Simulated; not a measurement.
**GeP: reading a single point**

```
P Ge
1.0
    -1.76642    1.76642    2.78172
     1.76642   -1.76642    2.78172
     1.76642    1.76642   -2.78172
P Ge
1 1
Direct
  0.42700 0.42700 0.00000
  0.00000 0.00000 0.00000
```

The numbers come from plane-wave PAW DFT: r2SCAN, no spin polarisation, 500 eV, 13×13×13 Γ-centred k points, fermi-dirac occupations (width 0.0248 eV). Nothing was relaxed.

Q: Which atom feels the largest force, and which way?

A: The largest is on P1 (and as large on other atoms): 0.18 eV/Å, components (0.00, 0.00, -0.18). It makes 0° with the line to a nearest neighbour, Ge2 at 2.38 Å, pointing towards it.

Q: Which element gives electrons and which takes them?

A: Bader charges in e: Ge +0.63, P -0.63. In the mean Ge gives up most and P takes most.

Q: Is it stable against the elements?

A: 0.08 eV an atom against the elements' usual phases (free molecules for gases, crystals otherwise, with no correction for O₂ or N₂), so at this geometry it isn't bound against them. Relaxing would lower it.

Q: What does the stress say?

A: The pressure is 1.9 GPa (compression positive), so with the atoms held at these fractions the cell would first expand. The principal stresses 0.8, 0.8, 4.0 GPa differ, so its shape would change too.

Q: Is there a gap?

A: It is a metal, with about 0.39 states/eV a cell as the mean within 0.25 eV of the Fermi level, mostly Ge p (37 %), P p (33 %) and Ge s (20 %).

Origin: a database entry at a rescaled volume.

Cost: the run behind this (2 atoms in its input) needed 27 s (wall time) on one thread (processor not recorded). The program was a development build.
